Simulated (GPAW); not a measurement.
This GPAW 26.7.0 run on MoP needs a look.

Contents of run.py:

```python
from ase.io import read, write
from ase.optimize import LBFGS
from gpaw import GPAW, PW, setup_paths

setup_paths.insert(0, '.')

atoms = read('MoP.cif')

calc = GPAW(mode=PW(100),
            xc={'name': 'optB88-vdW', 'backend': 'libvdwxc'},
            kpts={'size': (5, 5, 4), 'gamma': True},
            occupations={'name': 'fermi-dirac', 'width': 0.05},
            setups={'Mo': 'jth', 'P': 'jth'},
            nbands=-11,
            convergence={'density': 1e-05, 'forces': 0.0001},
            maxiter=80,
            legacy_gpaw=True,
            txt='gpaw.txt')
atoms.calc = calc
opt = LBFGS(atoms, trajectory='relax.traj', logfile='-')
done = opt.run(fmax=0.02, steps=30)
calc.write('gs.gpw')
write('result.traj', atoms)
print('Converged:', done)
print('Cell:', atoms.cell.cellpar().round(4))
print('Volume:', round(atoms.get_volume(), 4))
print(atoms.get_scaled_positions().round(5))
```

File MoP.cif:

```cif
data_MoP
_cell_length_a 3.22300000
_cell_length_b 3.22300000
_cell_length_c 3.19100000
_cell_angle_alpha 90.00000000
_cell_angle_beta 90.00000000
_cell_angle_gamma 120.00000000
_space_group_name_H-M_alt 'P1'
_space_group_name_Hall 'P 1'
_space_group_IT_number 1
loop_
_space_group_symop_operation_xyz
'x,y,z'
loop_
_atom_site_label
_atom_site_type_symbol
_atom_site_symmetry_multiplicity
_atom_site_Wyckoff_symbol
_atom_site_fract_x
_atom_site_fract_y
_atom_site_fract_z
_atom_site_occupancy
Mo1 Mo 1 a 0.0076100000 0.0054770000 -0.0014590000 1
P1 P 1 a 0.3359910000 0.6696660000 0.5012190000 1
```

Potentials or basis: JTH PAW 2.0, PBE, pw.

Launch:

```console
$ OMP_NUM_THREADS=1 python run.py
```

gpaw.txt:

```text
___ ___ ___ _ _ _
 |   |   |_  | | | |
 | | | | | . | | | |
 |__ |  _|___|_____|  26.7.0
 |___|_|

Input parameters:
  convergence: {density: 1e-05,
                forces: 0.0001}
  kpts: {gamma: True,
         size: (5, 5, 4)}
  maxiter: 80
  mode: {ecut: 100.0,
         name: pw}
  nbands: -11
  occupations: {name: fermi-dirac,
                width: 0.05}
  setups: {Mo: jth,
           P: jth}
  xc: {backend: libvdwxc,
       name: optB88-vdW}

System changes: positions, numbers, cell, pbc, initial_charges, initial_magmoms

Initialize ...

species:
  Mo:
    name:    Molybdenum
    Z:       42.0
    valence: 14
    core:    28
    charge:  0.0  # [|e|]
    compensation charges:
      type: sinc
      rc: 1.01  # [Å]
      lmax: 2
    cutoffs:
      filter: 1.17  # [Å]
      core: 1.44  # [Å]
    projectors
    | kind |    occ | energy [eV] | rcut [Å] |
    |------|--------|-------------|----------|
[... 112 lines left out ...]
Number of valence electrons: 19
Bands to converge: occupied

... initialized

Initializing position-dependent things.

Density initialized from atomic densities
Creating initial wave functions:
  14 bands from LCAO basis set
  6 bands from random numbers

       Mo
         P

Atomic positions and initial magnetic moments
[... 11 lines left out ...]
  Lengths:   3.223000   3.223000   3.191000
  Angles:   90.000000  90.000000 120.000000

Effective grid spacing dv^(1/3) = 0.3827

iter:   1   -23.478834
iter:   2   -20.604101   -3.12  -0.82
iter:   3    -7.860557   -1.30  -0.86
iter:   4    -7.548249   -3.28  -1.12
iter:   5    -7.468073   -3.13  -1.47
iter:   6    -7.463673   -4.66  -2.10
iter:   7    -7.463487c  -6.17  -2.77
iter:   8    -7.463459c  -6.86  -3.26
iter:   9    -7.463455c  -8.29c -3.96
iter:  10    -7.463455c  -9.16c -4.38
iter:  11    -7.463455c -10.62c -5.04c
iter:  12    -7.463455c -11.60c -5.58c -4.26c
[... 120 lines left out ...]
Effective grid spacing dv^(1/3) = 0.3827

iter:   1    -7.466486   -4.19
iter:   2    -7.466405   -7.50c -2.73
iter:   3    -7.466030c  -5.69  -2.76
iter:   4    -7.466026c  -8.01c -3.70
iter:   5    -7.466026c  -8.70c -3.91
iter:   6    -7.466026c -10.04c -4.98
iter:   7    -7.466026c -11.80c -5.58c
iter:   8    -7.466026c -11.82c -5.93c -3.42
iter:   9    -7.466026c -13.56c -6.59c -3.85
iter:  10    -7.466026c -15.26c -7.29c -5.00c
[... 54 lines left out ...]
Effective grid spacing dv^(1/3) = 0.3827

iter:   1    -7.466081   -5.38
iter:   2    -7.466075   -8.69c -3.32
iter:   3    -7.466051c  -6.88  -3.36
iter:   4    -7.466051c  -9.20c -4.30
iter:   5    -7.466051c  -9.89c -4.50
iter:   6    -7.466051c -11.23c -5.58c
iter:   7    -7.466051c -12.99c -6.17c -3.70
iter:   8    -7.466051c -13.01c -6.53c -4.01c
[... 25 lines left out ...]
[... 3 lines left out ...]
Forces in eV/Ang:
  0 Mo   -0.00281   -0.00253   -0.00919
  1 P     0.00280    0.00092    0.00945

Writing to gs.gpw (mode='')
```

On the terminal:

```text
Step          Energy          fmax
LBFGS:    0       -7.469172        0.354663
LBFGS:    1       -7.471497        0.124486
LBFGS:    2       -7.471894        0.036013
LBFGS:    3       -7.471922        0.009939
Converged: True
Cell: [  3.223   3.223   3.191  90.     90.    120.   ]
Volume: 28.7064
[[0.00518 0.0042  0.99993]
 [0.3384  0.67091 0.49983]]
```

Problem. Diagnose the run.

Solution. Self-consistency was reached. The input holds a flaw that was put in on purpose: plane-wave cutoff far too low (mode = PW(100)). The program doesn't stop on it, so the numbers can't be trusted though the run ends normally.

The optB88-vdW relaxation behind this (2 atoms in its input) needed 19 s (wall time) on one thread of AMD EPYC 7R43 (Zen 3). The host was shared with other jobs, which can slow a run.
